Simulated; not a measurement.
Hg: stiffness from a series of strains

```yaml
crystal:
  lattice:
    - [1.73000, 0.99882, 2.23400]
    - [-1.73000, 0.99882, 2.23400]
    - [0.00000, -1.99763, 2.23400]
  atoms:
    - { symbol: Hg, position: [0.00000, 0.00000, 0.00000] }
```

The cell is COD entry 1541226, as deposited and not checked against the literature; nothing was relaxed.

Spin–orbit coupling is left out, though it moves levels of the heavy atoms by tenths of an eV or more.

All numbers below come from an electronic-structure code, DFT, LDA, all-electron LAPW, scalar-relativistic.

Sampling and basis: a Γ-centred 12×12×12 k mesh, Fermi–Dirac smearing of 0.03 eV, basis error target 0.5 meV/atom, no spin polarisation.

The strain is applied along the Cartesian axes of the cell as listed (the other components stay zero). Fractional coordinates are held (clamped ions).

σ is the change of stress from the unstrained cell, whose pressure is -1.60 GPa (positive in compression); in σ tension is positive, so slopes are stress–strain coefficients at that pressure. In a metal the k mesh adds noise.

Only quantities that a quadratic follows smoothly over the whole series are listed; rougher ones are left out.

```csv
εxx = εyy,σzz (GPa),σxx (GPa)
-0.0200,-1.95,-1.37
0.0000,0.00,0.00
0.0100,0.69,0.66
0.0200,1.28,1.21
```

Task: Fit the series and read off the stiffness at zero strain.

Result: Least-squares fits y = p0 + p1 x + p2 x² to the rows give σzz (GPa): p1 = 80.5, p2 = -810; σxx (GPa): p1 = 64.8, p2 = -230. So C13 + C23 = 81 GPa and C11 + C12 = 65 GPa, for these axes.

Task: One run, at εxx = εyy = -0.0100, is withheld. Predict its row.

Result: The fits give -0.90, -0.66; the run gave -0.89, -0.58.

Run times: 5 timed runs behind this needed 15 to 27 s of wall time each (median 20 s), on one thread of Arm Neoverse V2 or Intel Xeon Platinum 8488C (Sapphire Rapids). Launch command: `dft run input.yaml --threads 1 --pin off --max-ram 3072MiB --backend cpu --events-out ev --progress --plain --runs-dir out`. The hosts were shared, so the times are rough. The program was a development build.
